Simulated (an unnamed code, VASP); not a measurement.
**TaS2 in VASP and in the unnamed code**

```
Ta S
1.0
     3.33852    0.00000    0.00000
    -1.66926    2.89124    0.00000
     0.00000    0.00000   12.55107
Ta S
2 4
Direct
  0.00000 0.00000 0.75000
  0.00000 0.00000 0.25000
  0.33333 0.66667 0.37347
  0.66667 0.33333 0.87347
  0.66667 0.33333 0.62653
  0.33333 0.66667 0.12653
```

The cell is a database's computed one.

Alike in both runs: task band structure; functional PBE; k mesh 9 × 9 × 3; occupations fermi-dirac, width 0.05 eV; no spin polarisation.

|  | VASP | unnamed code |
| --- | --- | --- |
| version | VASP 6.6.1 | unnamed code |
| potentials or method | VASP PAW PBE potentials, release 64 (Ta_pv, S) | unnamed-code PAW |
| plane-wave cutoff (eV) | 520 | 420 |
| valence electrons in the cell | 46 | 50 |

|  | VASP | unnamed code | unnamed code less VASP |
| --- | --- | --- | --- |
| gap on the k mesh at the Fermi level (eV) | none | none | - |
| pressure (GPa) | 1.4 | 1.4 | +0.02 |
| largest component of the traceless stress (GPa) | 1.25 | 1.22 | -0.024 |
| rms of the force components (eV/Å) | 0.095 | 0.093 | -0.0019 |

Atom by atom the forces differ by 0.002 eV/Å (rms over components). A gap of «none» marks a metal or a gap that the smearing closes. The functional is the same, so the differences come from potentials, cutoffs and numerics. The two sets of potentials don't hold the same shells in valence.

Caveats: spin-orbit coupling is left out, which moves the levels of the heavy elements; this functional lacks dispersion, which binds the layers, so the pressure and a relaxed spacing across them are unreliable.

Run times:

- unnamed code: 22 s of wall time on 2 threads of an Intel Xeon at 2.5 GHz (Skylake/Cascade Lake), started by `dft run input.yaml --threads 2 --pin off --max-ram 5632MiB --backend cpu --events-out ev --progress --plain --runs-dir out`.

Each time is that of a single run on a shared host, so it is rough. A time includes anything else that the run computed. The unnamed code was a development build. These times show the scale of the cost.
